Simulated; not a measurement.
**Ba2N: stress in a strained cell**

Ba2N is deformed so: zz strain of +1 %. What stress and forces result, by LAPW, PAW and all-electron datasets made for the crystal?

Method: DFT LDA, scalar-relativistic.

## (1) Starting point

It takes space group R-3m (No. 166, trigonal). The conventional cell has a = 3.991 Å, b = 3.991 Å, c = 22.079 Å, α = 90.00°, β = 90.00°, γ = 120.00°. Ba (site symmetry 3m) has 3 N at 2.73 Å as nearest neighbours. N (site symmetry -3m) is surrounded by 6 Ba at 2.73 Å.

As a file:

```xyz
3
Lattice="1.9954 1.1520 7.3597 -1.9954 1.1520 7.3597 0.0000 -2.3041 7.3597" Properties=species:S:1:pos:R:3 pbc="T T T"
Ba    0.0000    0.0000    5.8929
Ba    0.0000    0.0000   16.1861
N     0.0000    0.0000    0.0000
```

Atoms are numbered in the order of the input: Ba1, Ba2, N3.

## (2) After the deformation

Space group R-3m before, R-3m after.

## (3) LAPW, all electrons

The input, input.yaml:

```yaml
crystal:
  lattice:
    - [1.9953990947, 1.1520442045, 7.4332667]
    - [-1.9953990947, 1.1520442045, 7.4332667]
    - [0.0, -2.3040884089, 7.4332667]
  atoms:
    - { symbol: Ba, position: [0.2669, 0.2669, 0.2669] }
    - { symbol: Ba, position: [0.7331, 0.7331, 0.7331] }
    - { symbol: "N", position: [0.0, 0.0, 0.0] }
kpoints:
  mp_grid: { grid: [9, 9, 9] }
  band_path:
    path:
      - [0.0, 0.0, 0.0]
      - [0.5, 0.5, 0.5]
      - [0.8173197842, 0.1826802158, 0.5]
      - [0.5, -0.1826802158, 0.1826802158]
      - [0.5, 0.0, 0.0]
      - [0.0, 0.0, 0.0]
      - [0.3413401079, -0.3413401079, 0.0]
      - [0.6586598921, 0.0, 0.3413401079]
      - [0.5, 0.0, 0.5]
    npoints: 5
scf:
  occupations: { method: fermi_dirac, width: 0.02 }
hamiltonian:
  xc: lda
  pseudopotentials: { kind: all_electron, lapw: { basis_error: 0.001 } }
output:
  forces: true
  stress: true
  eigenvalues: true
```

Started as:

```console
$ dft run input.yaml --threads 1 --pin off --max-ram 4096MiB --backend cpu --events-out ev --progress --plain --runs-dir out
```

What it wrote, shortened:

```text
LAPW: plane waves up to 7.092 Å⁻¹, error target 1.0e-3 eV per atom; small_component_spin mean_spin; N in spheres of 1.272 Å, 5 of its electrons in bands, Dirac shells []; Ba in spheres of 1.467 Å, 28 of its electrons in bands, Dirac shells []
[...]
Pseudopotentials: kind: all_electron
Pseudopotential: Ba, LAPW, valence charge 28, Koelling and Harmon's equation, gaussian nucleus
Pseudopotential: N, LAPW, valence charge 5, Koelling and Harmon's equation, gaussian nucleus
Functional definition: SPW92
[...]
Crystal: 3 atoms, lattice volume = 102.525 Å³
Basis set: ecut = 191.6475069501268 eV, 611 PW (Γ), FFT grids on a1−a3, a2−a3, a3, exchange–correlation at level 2
Bands: 37, of which v1, the nominal top of the filled ones, is band 31 counted from 1 (30 counted from 0)
Symmetry: 12 space group operations
Space group: R-3m (ITA 166), of the structure as read, at distance tolerance 4.7e-5 Å
k-points: 85 of 729
[...]
SCF iter   1: F=—  HF=-443892.777080 eV  |F-HF|=—  |Δ(HF+E_count)|=         —  Δρ=6.31e-2  dr2=1.84e1  ethr=3.01e-2  ⟨swp⟩=2.0  Hψ=20520  notcnv=0
[...]
the basis was enlarged: its passes take 5.7 MiB over the memory plan, 1 of 1 planned eigensolver slots
[...]
SCF iter  11: F=-443886.712788 eV  HF=-443886.712788 eV  |F-HF|=1.22e-8  |Δ(HF+E_count)|=   4.55e-8  Δρ=2.05e-6  dr2=1.02e-8  ethr=6.91e-10  ⟨swp⟩=2.8  Hψ=10300  notcnv=0
[...]
NSCF: frozen V_eff on 41 k-points
SCF converged after 11 iterations
Free energy (F): -443886.712788 eV
[...]
E sigma→0 (E₀):  -443886.711827 eV
Entropy (-TS):   -0.001922 eV (-0.641 meV/atom)
Fermi energy:    10.074456 eV
[...]
--- Forces (eV/Å), atoms counted from 1 ---
  atom   1  Ba     0.00000000     0.00000000     0.31841788
  atom   2  Ba     0.00000000    -0.00000000    -0.31841788
  atom   3  N      0.00000000    -0.00000000    -0.00000000
[...]
--- Stress (GPa, compression-positive) ---
       -2.522828       0.000000       0.000000
        0.000000      -2.522828       0.000000
        0.000000       0.000000      -1.618414
  P = ⅓ Tr σ = -2.2214 GPa (-22.214 kbar)
--- Band table (eV; the first three rows and the last of 85) ---
[...]
```

Run time: 40 s. Hardware: 1 thread of Intel Xeon Platinum 8488C (Sapphire Rapids), shared host; peak memory 0.58 GiB.

Read from it: pressure -2.22 GPa; no gap; largest force 0.318 eV/Å.

## (4) Frozen-core PAW

The input, input.yaml:

```yaml
crystal:
  lattice:
    - [1.9953990947, 1.1520442045, 7.4332667]
    - [-1.9953990947, 1.1520442045, 7.4332667]
    - [0.0, -2.3040884089, 7.4332667]
  atoms:
    - { symbol: Ba, position: [0.2669, 0.2669, 0.2669] }
    - { symbol: Ba, position: [0.7331, 0.7331, 0.7331] }
    - { symbol: "N", position: [0.0, 0.0, 0.0] }
kpoints:
  mp_grid: { grid: [9, 9, 9] }
scf:
  occupations: { method: fermi_dirac, width: 0.02 }
hamiltonian:
  xc: lda
  pseudopotentials: { kind: paw }
output:
  forces: true
  stress: true
  eigenvalues: true
  efg: { contact_densities: true }
```

Started as:

```console
$ dft run input.yaml --threads 1 --pin off --max-ram 4096MiB --backend cpu --events-out ev --progress --plain --runs-dir out
```

What it wrote:

```text
basis.fft_grid_basis auto: the FFT boxes are laid along the combinations [[1, 0, -1], [0, 1, -1], [0, 0, 1]] of the cell's own vectors, 3.991, 3.991 and 7.782 Å long. The dense box has 27×27×54 points. Along the cell's own vectors, as sized, it would have 54×54×54, 4.00 times as many. Of the 12 symmetry operations that the crystal satisfies within crystal.symmetry.tolerance (time reversal apart; of a slab, those that keep its plane) the dense box along the cell's own vectors carries 12, and the one as laid loses 8 of those. basis.fft_grid_basis: typed keeps the cell's own vectors: state it where this run's energies or levels are differenced outside the engine with another run's, or held beside a run that keeps those vectors.
Ba: output.efg is read without spin–orbit coupling, which moves field gradients at and beside such atoms by some per cent and up to a factor of two; PAW files take it under magnetization.noncollinear and magnetization.spin_orbit
Engine: dft
Pseudopotentials: kind: paw
Pseudopotential: Ba, paw, valence charge 10, recommended cutoff 420 eV (normal)
Pseudopotential: N, paw, valence charge 5, recommended cutoff 420 eV (normal)
Functional definition: SPW92
  exchange = slater_x
  correlation = pw_c
Crystal: 3 atoms, lattice volume = 102.525 Å³
Basis set: ecut = 420 eV, 1999 PW (Γ), FFT grids on a1−a3, a2−a3, a3
Bands: 17, of which v1, the nominal top of the filled ones, is band 13 counted from 1 (12 counted from 0)
Symmetry: 12 space group operations
Space group: R-3m (ITA 166), of the structure as read, at distance tolerance 4.7e-5 Å
k-points: 85 of 729
Non-local potential: Ba, projectors of the file, l = 0: 3, l = 1: 2, l = 2: 2, l = 3: 2
Non-local potential: N, projectors of the file, l = 0: 2, l = 1: 2, l = 2: 1
PAW form: soft (Blöchl's): semilocal exchange-correlation on the pseudo side does not see the compensation charge
PAW frozen core: Ba, regenerated for the run's functional, and the local potential with it (the file was generated under x = pbe(κ = 0.804, μ = 0.2195149727645171), c = pbe(β = 0.06672455060314922))
PAW frozen core: N, regenerated for the run's functional, and the local potential with it (the file was generated under x = pbe(κ = 0.804, μ = 0.2195149727645171), c = pbe(β = 0.06672455060314922))
PAW one-centre angular grid: Ba, 194 points (default); XC on 64 Gauss nodes
PAW one-centre angular grid: N, 110 points (default); XC on 64 Gauss nodes
Initial density: superposition of atomic densities (neutral atoms: chi_scale 0, normalization atom), corrected by the library's trained network
Initial wavefunctions: pseudopotential atomic-orbital guess
Functional: x = slater, c = lda
SCF iter   1: F=—  HF=-11934.723840 eV  |F-HF|=—  |Δ(HF+E_count)|=         —  Δρ=1.14e-2  dr2=2.27e-1  ethr=1.77e-3  ⟨swp⟩=7.8  Hψ=9374  notcnv=0
preconditioner: auto → Kerker (q_TF=auto, 2.156 Å⁻¹)  [metal: Δε(μ)=0.014 eV  Ē_g=10.876 eV  σ=0.020 eV  W_gap=0.17  n_scr=22 (ndim 8)  ℏωp=16.8 eV  f_vac=0.000  D(μ)=1.88/eV (n_scr^D=4)]
SCF iter   2: F=—  HF=-11934.693032 eV  |F-HF|=—  |Δ(HF+E_count)|=   3.08e-2  Δρ=5.95e-3  dr2=2.81e-2  ethr=9.08e-4  ⟨swp⟩=2.5  Hψ=2862  notcnv=0  defer=5
preconditioner: auto → Resta (q_TF=auto, 2.156 Å⁻¹)  ε∞=3.4  [insulator: Δε(μ)=0.048 eV  Ē_g=10.958 eV  σ=0.020 eV  W_gap=0.52  n_scr=22 (ndim 8)  ℏωp=16.8 eV  f_vac=0.000  D(μ)=1.07/eV (n_scr^D=2)  ε∞_Penn≈3.4]
SCF iter   3: F=—  HF=-11934.687716 eV  |F-HF|=—  |Δ(HF+E_count)|=   5.32e-3  Δρ=1.62e-3  dr2=2.04e-3  ethr=1.12e-4  ⟨swp⟩=2.1  Hψ=2156  notcnv=0  defer=5
SCF iter   4: F=—  HF=-11934.687396 eV  |F-HF|=—  |Δ(HF+E_count)|=   3.21e-4  Δρ=2.28e-4  dr2=9.42e-5  ethr=8.18e-6  ⟨swp⟩=2.4  Hψ=2240  notcnv=0  defer=5
SCF iter   5: F=—  HF=-11934.687402 eV  |F-HF|=—  |Δ(HF+E_count)|=   6.52e-6  Δρ=6.43e-5  dr2=6.78e-6  ethr=3.77e-7  ⟨swp⟩=2.3  Hψ=2108  notcnv=0  defer=5
SCF iter   6: F=—  HF=-11934.687401 eV  |F-HF|=—  |Δ(HF+E_count)|=   6.92e-7  Δρ=1.98e-5  dr2=6.25e-7  ethr=2.71e-8  ⟨swp⟩=2.4  Hψ=2359  notcnv=0  defer=5
SCF iter   7: F=-11934.687401 eV  HF=-11934.687401 eV  |F-HF|=1.01e-9  |Δ(HF+E_count)|=   1.16e-8  Δρ=2.38e-6  dr2=6.37e-9  ethr=4.00e-10  ⟨swp⟩=5.9  Hψ=6865  notcnv=0
SCF 1 converged in 7 iterations: F = -11934.687401 eV  dr2 = 6.37e-9
SCF converged after 7 iterations
Free energy (F): -11934.687401 eV
Harris-Foulkes:  -11934.687401 eV  (|F-HF|=1.01e-9)
Internal energy: -11934.685484 eV  (E = F + TS)
E sigma→0 (E₀):  -11934.686443 eV
Entropy (-TS):   -0.001917 eV (-0.639 meV/atom)
Fermi energy:    7.799468 eV
--- Per-component energies (eV) ---
  E_band       = -111.755286
  E_kinetic    = 465.369174
  E_local      = -1209.916755  (includes V_loc(G=0)·N_el)
  E_nonlocal   = 167.906358
  E_hartree    = 454.499228
  E_xc         = -393.143749
  E_vxc        = -347.641706  (∫ρ·V_xc dr)
  E_paw        = -10232.821785  (= ΣΔE_a)
  E_vpaw       = -96.470370  (= ΣTr[D̂ρ^β])
  E_aug_tail   = 0.000080  (compensation charges beyond the density's cutoff)
  E_ewald      = -1187.223111
  E_core_change = 0.645075  (= ΣΔE_core)
  E_smearing   = -0.001917  (= −TS)
  E_closure    = -0.000000  (closes the sum)
  Σ components = -11934.687401   (vs F -11934.687401, Δ=0.00e0)
--- Forces (eV/Å), atoms counted from 1 ---
  atom   1  Ba    -0.00000000     0.00000000     0.31946839
  atom   2  Ba     0.00000000    -0.00000000    -0.31946839
  atom   3  N     -0.00000000     0.00000000     0.00000000
  max |Σ_I F_I| component: 5.55e-17 eV/Å
--- Stress (GPa, compression-positive) ---
       -2.529486       0.000000       0.000000
        0.000000      -2.529486       0.000000
        0.000000       0.000000      -1.626835
  P = ⅓ Tr σ = -2.2286 GPa (-22.286 kbar)
--- PAW observables at the nuclei: V_zz in 10²¹ V/m², potentials from the cell's mean, atoms counted from 1 ---
  atom   1  Ba V_zz =    -6.148378   η = 0.0000   by run symmetry: allowed
            electrostatic potential = -9622.689842 V   contact ρ = 2057522.184679 e/Å³
  atom   2  Ba V_zz =    -6.148378   η = 0.0000   by run symmetry: allowed
            electrostatic potential = -9622.689842 V   contact ρ = 2057522.184679 e/Å³
  atom   3  N  V_zz =    +0.265026   η = 0.0000   by run symmetry: allowed
            electrostatic potential = -516.327570 V   contact ρ = 1393.869920 e/Å³
--- Band table (eV; the first three rows and the last of 85) ---
  k-point 0: bands = ["-20.3536", "-20.1735", "-6.7786", "-5.0595", "-5.0595", "-4.9960", "-4.9376", "-4.9376", "-3.1438", "4.8961", "5.7439", "5.7439", "6.2721", "9.4309", "9.6728", "10.1975", "10.1975"]
  k-point 1: bands = ["-20.3347", "-20.1643", "-6.7551", "-5.2558", "-5.1118", "-5.0966", "-4.9688", "-4.9470", "-3.0666", "5.1078", "5.5000", "5.8054", "6.7570", "9.2042", "9.6082", "10.0415", "10.3750"]
  k-point 2: bands = ["-20.2847", "-20.1423", "-6.7360", "-5.6375", "-5.3549", "-5.2251", "-4.9869", "-4.9868", "-2.9969", "5.2954", "5.7409", "5.9374", "7.2778", "8.6455", "9.5736", "10.1122", "10.5647"]
  k-point 84: bands = ["-20.3305", "-20.1688", "-6.7090", "-5.2832", "-5.1107", "-5.0975", "-5.0311", "-4.9483", "-3.0277", "5.0211", "5.6923", "5.8083", "7.0937", "8.4951", "9.1899", "10.4780", "10.5000"]
```

Wall time 7.8 s (1 thread of Intel Xeon Platinum 8488C (Sapphire Rapids), shared host); peak memory 0.52 GiB.

Read from it: pressure -2.23 GPa; no gap; largest force 0.319 eV/Å; Vzz Ba1 -6.15 (η = 0.00), N3 0.27 (η = 0.00) (10²¹ V/m²).

(Part 1 of 2 ends here.)
